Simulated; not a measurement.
BeS with oxygen replacing S — gradients around a point defect

Defect: oxygen replacing S, neutral cell, 54 atoms; a supercell of BeS (zinc blende type, F-43m) built from a COD entry, with the ions relaxed around the defect (PBE).

```cif
data_Be27S26O
_symmetry_space_group_name_H-M 'F-43m'
_symmetry_Int_Tables_number 216
_cell_length_a 14.5500
_cell_length_b 14.5500
_cell_length_c 14.5500
_cell_angle_alpha 90.000
_cell_angle_beta 90.000
_cell_angle_gamma 90.000
loop_
_atom_site_label
_atom_site_type_symbol
_atom_site_symmetry_multiplicity
_atom_site_Wyckoff_symbol
_atom_site_fract_x
_atom_site_fract_y
_atom_site_fract_z
Be1 Be 16 e 0.4286 0.0714 0.4286
Be3 Be 24 g 0.7500 0.0833 0.7500
Be5 Be 48 h 0.7495 0.9164 0.5836
Be14 Be 4 d 0.7500 0.7500 0.7500
Be18 Be 16 e 0.0833 0.5833 0.9167
O O 4 a 0.5000 0.0000 0.5000
S29 S 48 h 0.6639 0.9999 0.6639
S32 S 16 e 0.8333 0.8333 0.6667
S36 S 16 e 0.1667 0.6667 0.8333
S42 S 24 f 0.0000 0.6669 0.0000
```

One atom of each set is listed; the run and its k-mesh use a cell of 54 atoms with edges of 10.29, 10.29, 10.29 Å.

All values are calculated (DFT, PBE, plane waves and PAW, scalar-relativistic, 420 eV cutoff, Γ-centred 2×2×2 k-points, Fermi–Dirac smearing 0.01 eV), not measured.

C_Q = eQV_zz/h, which is 24.18 MHz for Q = 1 b and V_zz = 10²¹ V/m²; η = (V_xx − V_yy)/V_zz.

Moments used: Q(17O) = -25.58 mb; Q(9Be) = 52.88 mb; Q(33S) = -69.40 mb.

Problem. What gradients do the nuclei at and around the defect feel?

Solution. The run is not spin-polarised.

```
site  atoms alike  distance (Å)  V_zz (10²¹ V/m²)     η  C_Q (MHz)
   O            1          0.00              0.00     –          0
 Be1            4          1.80            -0.095  0.00     -0.121
 S29           12          3.37              2.25  0.38      -3.78
 Be5           12          4.02            -0.020  0.97     -0.026
 S42            6          4.85             0.048  0.52     -0.081
 Be3            6          5.29            -0.074  0.11     -0.094
 S36            4          5.94             -0.20  0.00      0.341
 S32            4          5.94             -0.16  0.00      0.260
Be14            1          6.30              0.00     –          0
Be18            4          6.30             0.013  0.00      0.017
```

In the pure host every site is cubic and has no gradient, so all of these come from the defect and its images; values under about 0.05 can also be noise of the relaxation.

The impurity has 4 Be at 1.80 Å.

The defect repeats with the cell of 54 atoms, so it feels its images. Be3, S36, S32, Be14 and Be18 lie about as near to a second image as to the first, so V_zz and η there (zeros too) aren't those beside a lone defect. The relaxation keeps the site symmetry -43m of the start, so the impurity can't leave its site; a start off the site could end lower.

The relaxation (5 steps) took 2.1 min of wall time (2.1 min of CPU time) and 1.3 GiB at its peak, on 1 thread of Arm Neoverse V1 (aarch64; 8 cores open to the job, memory cap 3.0 GiB, no GPU), a shared host with a load of 0.5 a core.
